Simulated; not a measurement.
A run on Al2Ru that went wrong

Someone meant to compute Al2Ru with PBE, plane waves and PAW and wrote this input.

```yaml
crystal:
  lattice:
    - [-1.56042162, 1.56042162, 4.22180559]
    - [1.56042162, -1.56042162, 4.22180559]
    - [1.56042162, 1.56042162, -4.22180559]
  atoms:
    - { symbol: Al, position: [0.6642385212, 0.6812040265, 0.1034085016] }
    - { symbol: Al, position: [0.2802211979, 0.301525907, -0.0708641331] }
    - { symbol: Ru, position: [0.0518818074, 0.0412889164, 0.047278825] }
basis:
  ecutwfc: 420
kpoints:
  mp_grid: { grid: [10, 10, 10] }
hamiltonian:
  xc: pbe
scf:
  occupations: { method: gaussian, width: 0.1 }
output:
  forces: true
  stress: true
  eigenvalues: true
relax:
  adjacent_minimum: "off"
  f_tol: 0.005
  max_steps: 1
  cell: { stress_tol: 0.05 }
```

Command:

```bash
dft run input.yaml --threads 1 --pin off --max-ram 2560MiB --backend cpu --events-out ev --progress --plain --runs-dir out
```

Output, shortened (HF is the Harris–Foulkes energy, dr2 the density residual in eV):

```text
Pseudopotential: Ru, paw, valence charge 16, recommended cutoff 420 eV (normal)
Crystal: 3 atoms, lattice volume = 41.119 Å³
Basis set: ecut = 420 eV, 795 PW (Γ), FFT grids on a1+a3, a2+a3, a3, exchange–correlation on 48×48×64 points (8 copies of the dense FFT grid, shifted against one another)
Bands: 15, of which v1, the nominal top of the filled ones, is band 11 counted from 1 (10 counted from 0)
Symmetry: 1 space group operations
Space group: P1 (ITA 1), of the structure as read, at distance tolerance 3.5e-5 Å
k-points: 504 of 1000 (time reversal used)
Initial density: superposition of atomic densities, corrected by the library's trained network
SCF iter   1: HF=-6954.407407 eV  Δρ=7.85e-3  dr2=3.50e-2
SCF iter   2: HF=-6954.402109 eV  Δρ=3.89e-3  dr2=1.02e-2
SCF iter   3: HF=-6954.400086 eV  Δρ=6.39e-4  dr2=2.39e-4
SCF iter   4: HF=-6954.400018 eV  Δρ=1.11e-4  dr2=5.34e-6
   ...
SCF iter   7: HF=-6954.400023 eV  Δρ=1.68e-6  dr2=9.46e-10
SCF iter   8: HF=-6954.400023 eV  Δρ=3.12e-7  dr2=4.74e-11
SCF iter   9: F=-6954.400023 eV  HF=-6954.400023 eV  Δρ=8.61e-8  dr2=3.16e-12
SCF 1 converged in 9 iterations: F = -6954.400023 eV  dr2 = 3.16e-12
relax step   1: F+E_penalty+E_count = -6954.40002331 eV  Δ(F+E_penalty+E_count) = +0.000e0 eV  max|allowed force component| = 3.483e0 eV/Å  Δτ_max = 0.0000 Å  P = +20.631 GPa  Ω = 41.119 Å³  (9 SCF iters, accepted)
Step failed. What follows is not a result of the run: it is the report of the last solve that finished, which converged after 9 SCF iterations.
Free energy (F): -6954.400023 eV
E sigma→0 (E₀):  -6954.397488 eV
Entropy (-TS):   -0.005070 eV (-1.690 meV/atom)
Fermi energy:    14.165085 eV
--- Forces (eV/Å), atoms counted from 1 ---
  atom   1  Al    -2.29852790    -1.17084525     3.48343197
  atom   2  Al     0.72336335     0.82208428    -0.04678106
  atom   3  Ru     1.57516447     0.34876114    -3.43664995
--- Stress (GPa, compression-positive) ---
       18.460204       4.049817      -2.478602
        4.049816      20.030301       0.935291
       -2.478602       0.935291      23.402450
  P = ⅓ Tr σ = 20.6310 GPa (206.310 kbar)
```

Task: Why did this happen?

Result: The fault is a relaxation cut at too few steps. Forces or stress still stood over their tolerances at the last step allowed. The cure is more steps.

Fix:

```diff
 relax:
-  max_steps: 1
+  max_steps: 100
```

The mended run converges, with a pressure of 0.00 GPa, a largest force of 0.003 eV/Å, no gap.

The mended run took 3.2 min on 1 thread of Intel(R) Xeon(R) Processor @ 2.70GHz, on a shared host, peak memory 0.67 GiB.